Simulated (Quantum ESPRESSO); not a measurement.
# LiH (Fm-3m) in Quantum ESPRESSO: a series of runs

Aim: see how the results for LiH move with the level of theory and the settings. Levels: PBE, PBE0. Tasks: single point.

Everything below comes from runs of Quantum ESPRESSO 7.5. Logs are shortened: lines on timing, memory, paths and dates and some standing lists are left out, and cuts for length are marked.

## Step 1: The structure

It takes space group Fm-3m (No. 225, cubic). The conventional cell has a = 4.074 Å, b = 4.074 Å, c = 4.074 Å, α = 90.00°, β = 90.00°, γ = 90.00°. Around Li (site symmetry m-3m) lie 6 H at 2.04 Å. Around H (site symmetry m-3m) lie 6 Li at 2.04 Å.

## Step 2: Single point, PBE

File pw.in:

```
&CONTROL
  calculation = 'scf'
  prefix = 'pwscf'
  outdir = './tmp'
  pseudo_dir = './pseudo'
  tprnfor = .true.
  tstress = .true.
  disk_io = 'nowf'
/
&SYSTEM
  ibrav = 0
  nat = 2
  ntyp = 2
  ecutwfc = 70
  nbnd = 7
  occupations = 'smearing'
  smearing = 'fd'
  degauss = 0.00367493
/
&ELECTRONS
  conv_thr = 4d-10
  electron_maxstep = 120
  mixing_beta = 0.5
/
ATOMIC_SPECIES
Li     6.9400 Li_ONCV_PBE-1.2.upf
H      1.0080 H_ONCV_PBE-1.2.upf
CELL_PARAMETERS angstrom
   0.0000000000    2.0367500000    2.0367500000
   2.0367500000    0.0000000000    2.0367500000
   2.0367500000    2.0367500000    0.0000000000
ATOMIC_POSITIONS crystal
Li     0.0000000000    0.0000000000    0.0000000000
H      0.5000000000    0.5000000000    0.5000000000
K_POINTS automatic
8 8 8 0 0 0
```

Potentials or basis: SG15 PBE 1.2.

The run is started by

```console
$ OMP_NUM_THREADS=1 mpirun -n 4 pw.x -nk 4 -in pw.in > pw.out
```

pw.out:

```text
This program is part of the open-source Quantum ESPRESSO suite
     for quantum simulation of materials; please cite
[... 6 lines left out ...]
     using ibrav=0 with symmetry is DISCOURAGED, use correct ibrav instead

     K-points division:     npool     =       4
     Subspace diagonalization in iterative solution of the eigenvalue problem:
     a serial algorithm will be used

     G-vector sticks info
     --------------------
     sticks:   dense  smooth     PW     G-vecs:    dense   smooth      PW
     Sum         583     583    187                 9185     9185    1639

     Using Slab Decomposition

     bravais-lattice index     =            0
     lattice parameter (alat)  =       5.4432  a.u.
     unit-cell volume          =     114.0354 (a.u.)^3
     number of atoms/cell      =            2
     number of atomic types    =            2
     number of electrons       =         4.00
     number of Kohn-Sham states=            7
     kinetic-energy cutoff     =      70.0000  Ry
     charge density cutoff     =     280.0000  Ry
     scf convergence threshold =      4.0E-10
     mixing beta               =       0.5000
     number of iterations used =            8  plain     mixing
     Exchange-correlation= PBE
                           (   1   4   3   4   0   0   0)

     celldm(1)=   5.443166  celldm(2)=   0.000000  celldm(3)=   0.000000
     celldm(4)=   0.000000  celldm(5)=   0.000000  celldm(6)=   0.000000

     crystal axes: (cart. coord. in units of alat)
               a(1) = (   0.000000   0.707107   0.707107 )
               a(2) = (   0.707107   0.000000   0.707107 )
               a(3) = (   0.707107   0.707107   0.000000 )

     reciprocal axes: (cart. coord. in units 2 pi/alat)
               b(1) = ( -0.707107  0.707107  0.707107 )
               b(2) = (  0.707107 -0.707107  0.707107 )
               b(3) = (  0.707107  0.707107 -0.707107 )

     PseudoPot. # 1 for Li read from file:
     Li_ONCV_PBE-1.2.upf
     Pseudo is Norm-conserving, Zval =  3.0
     Generated using ONCVPSP code by D. R. Hamann
     Using radial grid of  602 points,  4 beta functions with:
                l(1) =   0
                l(2) =   0
                l(3) =   1
                l(4) =   1

     PseudoPot. # 2 for H  read from file:
     H_ONCV_PBE-1.2.upf
     Pseudo is Norm-conserving, Zval =  1.0
     Generated using ONCVPSP code by D. R. Hamann
     Using radial grid of  602 points,  2 beta functions with:
                l(1) =   0
                l(2) =   0

     atomic species   valence    mass     pseudopotential
     Li                3.00     6.94000     Li( 1.00)
     H                 1.00     1.00800     H ( 1.00)

     48 Sym. Ops., with inversion, found

   Cartesian axes

     site n.     atom                  positions (alat units)
         1        Li     tau(   1) = (   0.0000000   0.0000000   0.0000000  )
         2        H      tau(   2) = (   0.7071068   0.7071068   0.7071068  )

     number of k points=    29  Fermi-Dirac smearing, width (Ry)=  0.0037
                       cart. coord. in units 2pi/alat
        k(    1) = (   0.0000000   0.0000000   0.0000000), wk =   0.0039062
        k(    2) = (   0.0883883   0.0883883  -0.0883883), wk =   0.0312500
        k(    3) = (   0.1767767   0.1767767  -0.1767767), wk =   0.0312500
        k(    4) = (   0.2651650   0.2651650  -0.2651650), wk =   0.0312500
        k(    5) = (  -0.3535534  -0.3535534   0.3535534), wk =   0.0156250
        k(    6) = (   0.1767767   0.0000000   0.0000000), wk =   0.0234375
        k(    7) = (   0.2651650   0.0883883  -0.0883883), wk =   0.0937500
        k(    8) = (   0.3535534   0.1767767  -0.1767767), wk =   0.0937500
        k(    9) = (  -0.2651650  -0.4419417   0.4419417), wk =   0.0937500
        k(   10) = (  -0.1767767  -0.3535534   0.3535534), wk =   0.0937500
        k(   11) = (  -0.0883883  -0.2651650   0.2651650), wk =   0.0937500
        k(   12) = (   0.0000000  -0.1767767   0.1767767), wk =   0.0468750
        k(   13) = (   0.3535534   0.0000000   0.0000000), wk =   0.0234375
        k(   14) = (   0.4419417   0.0883883  -0.0883883), wk =   0.0937500
        k(   15) = (  -0.1767767  -0.5303301   0.5303301), wk =   0.0937500
        k(   16) = (  -0.0883883  -0.4419417   0.4419417), wk =   0.0937500
        k(   17) = (   0.0000000  -0.3535534   0.3535534), wk =   0.0468750
        k(   18) = (   0.5303301  -0.0000000   0.0000000), wk =   0.0234375
        k(   19) = (  -0.0883883  -0.6187184   0.6187184), wk =   0.0937500
        k(   20) = (   0.0000000  -0.5303301   0.5303301), wk =   0.0468750
        k(   21) = (  -0.7071068   0.0000000   0.0000000), wk =   0.0117188
        k(   22) = (   0.3535534   0.1767767   0.0000000), wk =   0.0937500
        k(   23) = (  -0.2651650  -0.4419417   0.6187184), wk =   0.1875000
        k(   24) = (  -0.1767767  -0.3535534   0.5303301), wk =   0.0937500
        k(   25) = (  -0.1767767  -0.5303301   0.7071068), wk =   0.0937500
        k(   26) = (  -0.0883883  -0.4419417   0.6187184), wk =   0.1875000
        k(   27) = (   0.0000000  -0.3535534   0.5303301), wk =   0.0937500
        k(   28) = (  -0.7071068   0.1767767  -0.0000000), wk =   0.0468750
        k(   29) = (  -0.7071068   0.3535534   0.0000000), wk =   0.0234375

     Dense  grid:     9185 G-vectors     FFT dimensions: (  30,  30,  30)

     Initial potential from superposition of free atoms

     starting charge       3.8851, renormalised to       4.0000
     Starting wfcs are random

     Self-consistent Calculation

     iteration #  1     ecut=    70.00 Ry     beta= 0.50
     Davidson diagonalization with overlap
     ethr =  1.00E-02,  avg # of iterations =  6.4

     total energy              =     -15.47290489 Ry
     estimated scf accuracy    <       0.06041814 Ry

     iteration #  2     ecut=    70.00 Ry     beta= 0.50
     Davidson diagonalization with overlap
     ethr =  1.51E-03,  avg # of iterations =  1.0

     total energy              =     -15.47322011 Ry
     estimated scf accuracy    <       0.00597626 Ry

     iteration #  3     ecut=    70.00 Ry     beta= 0.50
     Davidson diagonalization with overlap
     ethr =  1.49E-04,  avg # of iterations =  1.5

     total energy              =     -15.47400018 Ry
     estimated scf accuracy    <       0.00006282 Ry

     iteration #  4     ecut=    70.00 Ry     beta= 0.50
     Davidson diagonalization with overlap
     ethr =  1.57E-06,  avg # of iterations =  3.9

     total energy              =     -15.47401031 Ry
     estimated scf accuracy    <       0.00000219 Ry

     iteration #  5     ecut=    70.00 Ry     beta= 0.50
     Davidson diagonalization with overlap
     ethr =  5.48E-08,  avg # of iterations =  1.1

     total energy              =     -15.47401027 Ry
     estimated scf accuracy    <       0.00000055 Ry

     iteration #  6     ecut=    70.00 Ry     beta= 0.50
     Davidson diagonalization with overlap
     ethr =  1.38E-08,  avg # of iterations =  1.0

     total energy              =     -15.47401031 Ry
     estimated scf accuracy    <          5.5E-09 Ry

     iteration #  7     ecut=    70.00 Ry     beta= 0.50
     Davidson diagonalization with overlap
     ethr =  1.38E-10,  avg # of iterations =  2.0

     total energy              =     -15.47401031 Ry
     estimated scf accuracy    <          8.3E-10 Ry

     iteration #  8     ecut=    70.00 Ry     beta= 0.50
     Davidson diagonalization with overlap
     ethr =  2.08E-11,  avg # of iterations =  1.0

     End of self-consistent calculation

          k = 0.0000 0.0000 0.0000 (  1139 PWs)   bands (ev):

   -43.8861  -4.8387  15.8921  17.8282  17.8282  17.8282  22.4663

          k = 0.0884 0.0884-0.0884 (  1137 PWs)   bands (ev):

   -43.8804  -4.5679  13.8499  16.4769  17.3026  17.3026  21.9939

          k = 0.1768 0.1768-0.1768 (  1122 PWs)   bands (ev):

   -43.8668  -3.7908   9.8796  15.0156  16.6343  16.6343  22.0067

          k = 0.2652 0.2652-0.2652 (  1131 PWs)   bands (ev):

   -43.8532  -2.7095   6.6029  14.0206  16.4245  16.4245  19.8948

          k =-0.3536-0.3536 0.3536 (  1158 PWs)   bands (ev):

   -43.8476  -2.0729   5.2113  13.6692  16.4890  16.4890  19.0358

          k = 0.1768 0.0000 0.0000 (  1151 PWs)   bands (ev):

   -43.8786  -4.4715  14.1833  15.6870  15.6870  18.6287  19.1722

          k = 0.2652 0.0884-0.0884 (  1126 PWs)   bands (ev):

   -43.8677  -3.8410  11.1705  13.9511  14.5863  17.9488  19.9651

          k = 0.3536 0.1768-0.1768 (  1119 PWs)   bands (ev):

   -43.8541  -2.7953   7.6137  12.5353  14.2155  16.8652  21.8252

          k =-0.2652-0.4419 0.4419 (  1129 PWs)   bands (ev):

   -43.8459  -1.8537   5.4497  11.6890  14.6153  15.9898  21.7076

          k =-0.1768-0.3536 0.3536 (  1131 PWs)   bands (ev):

   -43.8477  -2.1028   5.9648  11.4691  15.6422  15.7535  20.7481

          k =-0.0884-0.2652 0.2652 (  1124 PWs)   bands (ev):

   -43.8586  -3.1906   8.7935  11.8601  15.9389  17.4050  20.7154

          k = 0.0000-0.1768 0.1768 (  1121 PWs)   bands (ev):

   -43.8722  -4.1190  12.3620  13.1962  16.6441  18.3899  22.0723

          k = 0.3536 0.0000 0.0000 (  1118 PWs)   bands (ev):

   -43.8607  -3.3384  10.5427  13.1522  13.1522  16.3679  17.5877

          k = 0.4419 0.0884-0.0884 (  1122 PWs)   bands (ev):

   -43.8499  -2.3501   8.0198  10.9317  12.4930  16.6937  18.1458

          k =-0.1768-0.5303 0.5303 (  1121 PWs)   bands (ev):

   -43.8417  -1.2196   5.7736   9.1501  12.6394  16.1831  21.3872

          k =-0.0884-0.4419 0.4419 (  1135 PWs)   bands (ev):

   -43.8409  -1.0744   5.6161   8.3404  13.5910  15.8110  24.5138

          k = 0.0000-0.3536 0.3536 (  1125 PWs)   bands (ev):

   -43.8479  -2.1317   7.8597   8.4733  15.3068  15.7738  22.9787

          k = 0.5303-0.0000 0.0000 (  1126 PWs)   bands (ev):

   -43.8431  -1.4171   6.1959  11.5486  11.5486  14.6764  17.0813

          k =-0.0884-0.6187 0.6187 (  1131 PWs)   bands (ev):

   -43.8376  -0.2687   4.5269   9.5351  11.4175  16.0072  17.5731

          k = 0.0000-0.5303 0.5303 (  1135 PWs)   bands (ev):

   -43.8367  -0.0584   4.5499   7.8278  12.1040  16.0960  21.0515

          k =-0.7071 0.0000 0.0000 (  1138 PWs)   bands (ev):

   -43.8358   0.4147   3.4390  11.0072  11.0072  14.1119  17.0384

          k = 0.3536 0.1768 0.0000 (  1117 PWs)   bands (ev):

   -43.8569  -3.0376   9.7090  10.5447  14.2717  17.5588  20.0593

          k =-0.2652-0.4419 0.6187 (  1133 PWs)   bands (ev):

   -43.8461  -1.8954   6.8397   9.3642  13.6007  16.7701  22.1637

          k =-0.1768-0.3536 0.5303 (  1128 PWs)   bands (ev):

   -43.8416  -1.1978   5.4194   9.0813  13.3486  16.3854  22.8710

          k =-0.1768-0.5303 0.7071 (  1129 PWs)   bands (ev):

   -43.8418  -1.2420   6.2910   8.9029  12.0642  17.2216  18.4325

          k =-0.0884-0.4419 0.6187 (  1125 PWs)   bands (ev):

   -43.8374  -0.3015   5.2119   7.2976  12.0829  16.9422  21.6076

          k = 0.0000-0.3536 0.5303 (  1126 PWs)   bands (ev):

   -43.8391  -0.7392   6.2068   6.8476  12.6781  16.7978  24.4272

          k =-0.7071 0.1768-0.0000 (  1134 PWs)   bands (ev):

   -43.8357   0.3103   3.9946   8.3515  11.4111  17.2492  17.8824

          k =-0.7071 0.3536 0.0000 (  1124 PWs)   bands (ev):

   -43.8356   0.2103   5.6525   5.6525  11.8217  17.5396  23.9089

     the Fermi energy is     2.2420 ev

!    total energy              =     -15.47401031 Ry
     estimated scf accuracy    <          6.2E-11 Ry
     smearing contrib. (-TS)   =      -0.00000000 Ry
     internal energy E=F+TS    =     -15.47401031 Ry

     The total energy is F=E-TS. E is the sum of the following terms:
     one-electron contribution =      -7.76368204 Ry
     hartree contribution      =       3.11057220 Ry
     xc contribution           =      -4.01544666 Ry
     ewald contribution        =      -6.80545381 Ry

     convergence has been achieved in   8 iterations

     Forces acting on atoms (cartesian axes, Ry/au):

     atom    1 type  1   force =    -0.00000000   -0.00000000    0.00000000
     atom    2 type  2   force =     0.00000000    0.00000000   -0.00000000

     Total force =     0.000000     Total SCF correction =     0.000000

     Computing stress (Cartesian axis) and pressure

          total   stress  (Ry/bohr**3)                   (kbar)     P=      -17.05
  -0.00011591  -0.00000000  -0.00000000          -17.05       -0.00       -0.00
  -0.00000000  -0.00011591  -0.00000000           -0.00      -17.05       -0.00
  -0.00000000  -0.00000000  -0.00011591           -0.00       -0.00      -17.05

=------------------------------------------------------------------------------=
   JOB DONE.
=------------------------------------------------------------------------------=
```

It took 1.9 s on 4 MPI ranks of Intel Xeon 6975P-C (Granite Rapids), shared host; peak memory 0.2 GiB.

What came out:

```yaml
Free_energy: -210.5346 eV
Pressure: -1.7 GPa
Band_gap_on_the_k_mesh: 3.02 eV, direct
```

A k mesh can miss the band edges. As with any semilocal functional, this PBE gap is likely too small.

(Continued in part 2 of 2.)
